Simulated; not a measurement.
# CO2: the change of pressure and energy above given cell with volume ratio

Results calculated with an electronic-structure code, not measured. Plane-wave density functional theory, PAW datasets, Gaussian smearing 0.05 eV: equation of state, the given cell scaled in volume with shape and atoms relaxed at each volume.

The cell before it is scaled or strained (space group I-42d, No. 122):
```
CO2
1.0
     -1.9824     1.9824     2.9914
      1.9824    -1.9824     2.9914
      1.9824     1.9824    -2.9914
C O
2 4
Direct
  0.00000 0.00000 0.00000
  0.75000 0.25000 0.50000
  0.37500 0.28930 0.41430
  0.71070 0.12500 0.08570
  0.87500 0.96070 0.58570
  0.03930 0.62500 0.91430
```

Settings of every row: paw set soft_2; functional PBE; spin treatment none; moment partition spheres; spin axis none; wave cutoff 420 eV; k mesh 10x10x10; symmetry use detected.

Atom hubbard u: 0 on all atoms.

```
row  volume ratio  V (Å³/atom)  pressure (GPa)  energy above given cell (meV per atom)
  1          0.96        7.524           6.143                                    5.78
  2          0.98        7.681           2.956                                    1.41
  3             1        7.837               0                                       0
  4          1.02        7.994           -2.66                                    1.32
  5          1.04        8.151               ?                                       ?
```

Question: what pressure and energy above given cell should row 5 give?

Worked fit of pressure. Take u = (V_r/V)^(2/3) − 1 with V_r = 7.759 Å³ an atom, which is twice the finite (Eulerian) strain; such expansions in the strain, on which the Birch-Murnaghan equation of state is built, carry the rest volume and the bulk modulus. The shown rows have u = 0.02072, 0.00676, -0.00665, -0.0197. Least squares give pressure = 1.4461 + 217.632 × u + 450.48 × u² GPa; a straight line predicts inner rows, each left out in turn, worse (root mean square 0.12 against 0.041 GPa). The rows lie off it by -0.006, 0.018, -0.019, 0.006 (root mean square 0.014 GPa). The pressure vanishes at u = -0.0067, or V = 7.838 Å³ an atom, and there the bulk modulus with shape and atoms relaxed is B = −V dP/dV = (2/3)(1 + u) dP/du = 140 GPa. The withheld row has u = -0.03232, so the fit gives 1.4461 + 217.632 × (-0.03232) + 450.48 × (-0.03232)² = -5.117 GPa.

The calculation gave -5.089 GPa. The fit lies 0.028 GPa (0.25 % of the column's range) below it; its largest miss of a shown row is 0.019 GPa. This row lies beyond the range of the fit.

Worked fit of energy above given cell. Take u = (V_r/V)^(2/3) − 1 with V_r = 7.759 Å³ an atom, which is twice the finite (Eulerian) strain; such expansions in the strain, on which the Birch-Murnaghan equation of state is built, carry the rest volume and the bulk modulus. The shown rows have u = 0.02072, 0.00676, -0.00665, -0.0197. Least squares give energy above given cell = 0.354 + 102.67 × u + 7692 × u² meV per atom; a straight line predicts inner rows, each left out in turn, worse (root mean square 2 against 0.024 meV per atom). The rows lie off it by 0.00, 0.01, -0.01, 0.00. Its lowest point lies at u = -0.0067, or V = 7.837 Å³ an atom, and the curvature there gives the bulk modulus with shape and atoms relaxed, B = (4/9)(1 + u)² E″(u)/V = 138 GPa. The withheld row has u = -0.03232, so the fit gives 0.354 + 102.67 × (-0.03232) + 7692 × (-0.03232)² = 5.07 meV per atom.

The calculation gave 5.11 meV per atom. The fit lies 0.04 meV per atom (0.69 % of the column's range) below it; its largest miss of a shown row is 0.01 meV per atom. This row lies beyond the range of the fit.

Wall times with 6 atoms in the input, where recorded: PBE fixed-volume relaxation (4 runs), 13 to 15 s each; PBE single point, 30 s. They ran on 4 threads of Arm Neoverse V1. Launch command: `dft run input.yaml --threads 4 --pin off --max-ram 7168MiB --backend cpu --events-out ev --progress --plain --runs-dir out`. Each time covers all that its run computed. The hosts were shared, and the program was a development build.
